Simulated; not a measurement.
The system is TaSb2.

```xyz
6
Lattice="5.1377 -1.8489 0.0000 5.1377 1.8489 0.0000 -4.2457 0.0000 7.1993" Properties=species:S:1:pos:R:3 pbc="T T T"
Ta    0.7507    0.0000    1.3606
Ta    5.2790    0.0000    5.8387
Sb    2.3404    0.0000    6.4052
Sb    3.6892    0.0000    0.7942
Sb    6.7787    0.0000    3.3455
Sb   -0.7490    0.0000    3.8538
```

The cell is a database's computed one.

```yaml
Program: an electronic-structure code
Task: relaxation of cell and atoms
Functional: RPBE
Potentials_or_basis: built-in PAW
Cutoff: "420 eV (not typed: the program's choice for these potentials)"
k_mesh: 8 × 8 × 4
Occupations: fermi-dirac, width 0.05 eV
Spin: no spin polarisation
```

At the start: volume 22.80 Å³/atom.

Question: Where does the relaxation end?

Answer: It ends after 4 steps and the volume is 23.47 Å³/atom (+3.0 %); space group C2/m (No. 12, to 0.05 Å).

The path:
| step | energy change (eV) | largest force (eV/Å) | volume (Å³) |
| --- | --- | --- | --- |
| 1 | 0.0000 | 0.2261 | 136.77 |
| 2 | -0.0441 | 0.0349 | 141.36 |
| 3 | -0.0450 | 0.0026 | 140.83 |
| 4 | -0.0463 | 0.0025 | 140.83 |

Final structure:
```
Ta Sb
1.0
     5.20582   -1.86090    0.00605
     5.20582    1.86090    0.00605
    -4.29353    0.00000    7.26353
Ta Sb
2 4
Direct
  0.15032 0.15032 0.18838
  0.84968 0.84968 0.81162
  0.59510 0.59510 0.88833
  0.40490 0.40490 0.11167
  0.85146 0.85146 0.46517
  0.14854 0.14854 0.53483
```

Caveat: the plane-wave basis is chosen anew once the cell has moved, so the energies of steps on either side of that aren't comparable; the PAW data sets come from PBE, with cores solved anew for the run's functional, which leaves a small shift of forces and pressure.

Run time: a run of the RPBE cell relaxation behind this (6 atoms in its input) took 2.8 min on one thread of Intel Xeon at 2.3 GHz, with a peak memory of 0.75 GiB. Command: `dft run input.yaml --threads 1 --pin off --max-ram 3584MiB --backend cpu --events-out ev --progress --plain --runs-dir out`. The host was shared, and the program was a development build.
